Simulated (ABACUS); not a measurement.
CaP2Ru2 under changes of volume

One of the cells (16.256 Å³/atom); the others are scaled copies at fixed shape and fractional positions:

```
Ru Ca P
1.0
    -2.02330    2.02330    4.96367
     2.02330   -2.02330    4.96367
     2.02330    2.02330   -4.96367
Ru Ca P
2 1 2
Direct
  0.25000 0.75000 0.50000
  0.75000 0.25000 0.50000
  0.00000 0.00000 0.00000
  0.36429 0.36429 0.00000
  0.63571 0.63571 0.00000
```

The cell is a database's computed one.

* Program: ABACUS 3.10.1
* Functional: PBE
* Potentials or basis: PseudoDojo NC SR 0.4.1 PBE standard
* Cutoff: 1143 eV
* Density cutoff: 4572 eV
* Basis: plane waves
* k mesh: 9 × 9 × 9
* Occupations: fermi-dirac, width 0.05 eV
* Spin: no spin polarisation

```tsv
volume (Å³/atom)	energy over the lowest point (meV/atom)	pressure (GPa)	largest force (eV/Å)
15.281	53.27	14.7	1.361
15.606	28.08	10.2	1.022
15.931	11.38	6.3	0.710
16.256	2.29	2.7	0.421
16.581	0.00	-0.4	0.154
16.906	3.80	-3.3	0.092
17.231	?	?	?
```

Question: What does the run at 17.231 Å³/atom give?

Answer: Energy over the lowest point 13.03 meV/atom; pressure -5.8 GPa; largest force 0.321 eV/Å.

Worked out: A Birch-Murnaghan fit of order 3 (a polynomial in V^(-2/3)) to the other rows has its minimum at 16.53 Å³/atom with B0 = V·E''(V) = 155 GPa and B' = 4.6 at fixed shape and positions, which overstates the stiffness. It gives 13.06 meV/atom at 17.231 Å³/atom, against the run's 13.03, and -dE/dV = -5.8 GPa, against -5.8.

Energies are extrapolated to zero smearing.

Caveats: forces of over 1 eV/Å show positions far from the minimum, so gaps and moduli don't describe the material at rest (some runs).

Time and hardware: 7 timed runs behind this (PBE equation of state; inputs of 5 atoms) needed 66 to 81 s of wall time each (median 79 s), on 4 MPI ranks of AMD EPYC 9R45 (Zen 5). Launch command: `OMP_NUM_THREADS=1 mpirun -np 4 abacus > log`. The hosts were shared with other jobs, which can slow a run.
